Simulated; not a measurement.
NiSe (Sederholmite):

```
Se Ni
1.0
     3.66130    0.00000    0.00000
    -1.83065    3.17078    0.00000
     0.00000    0.00000    5.35620
Se Ni
2 2
Direct
  0.66667 0.33333 0.75000
  0.33333 0.66667 0.25000
  0.00000 0.00000 0.50000
  0.00000 0.00000 0.00000
```

Base run:

| Item | Value |
| --- | --- |
| Program | unnamed code |
| Functional | PBE |
| Potentials or basis | built-in PAW |
| Cutoff | 600 eV |
| Density cutoff | 2400 eV |
| k mesh | 8 × 8 × 5 |
| Occupations | fermi-dirac, width 0.05 eV |
| Spin | collinear spin, ferromagnetic start |
| Starting moments | [0.0, 0.0, 1.0, 1.0] μB |

Its results: band gap on the k mesh none (metal or under the smearing width); pressure -0.2 GPa; net moment 0.00 μB per cell.

Problem. The run is repeated on the same cell with these changes: functional from PBE to LDA; cutoff from 600 eV to 420 eV (not typed: the program's choice for these potentials); hubbard terms from none to Ni d U = 6.2 eV; hubbard projectors from none to ortho-atomic (the default). What comes out?

Solution. Band gap on the k mesh none (metal or under the smearing width); pressure -1.5 GPa; net moment -0.11 μB per cell; site moments Se -0.01; Ni -1.10, +1.02 μB.

Several settings changed at once, so the effect can't be laid on one alone.

Caveats: the starting moments weren't kept; the magnetic or orbital state may not be the lowest (some runs); the PAW data sets come from PBE, with cores solved anew for the run's functional, which leaves a small shift of forces and pressure (some runs).

Wall-clock times with 4 atoms in the input: PBE single point, 24 s; LDA+U band structure, 7.9 min. They ran on 2 threads of Intel Xeon at 2.5 GHz (Skylake/Cascade Lake). Launch command: `dft run input.yaml --threads 2 --pin off --max-ram 5120MiB --backend cpu --events-out ev --progress --plain --runs-dir out`. The times give a sense of scale, and aren't a controlled comparison. The hosts were shared, and the program was a development build.
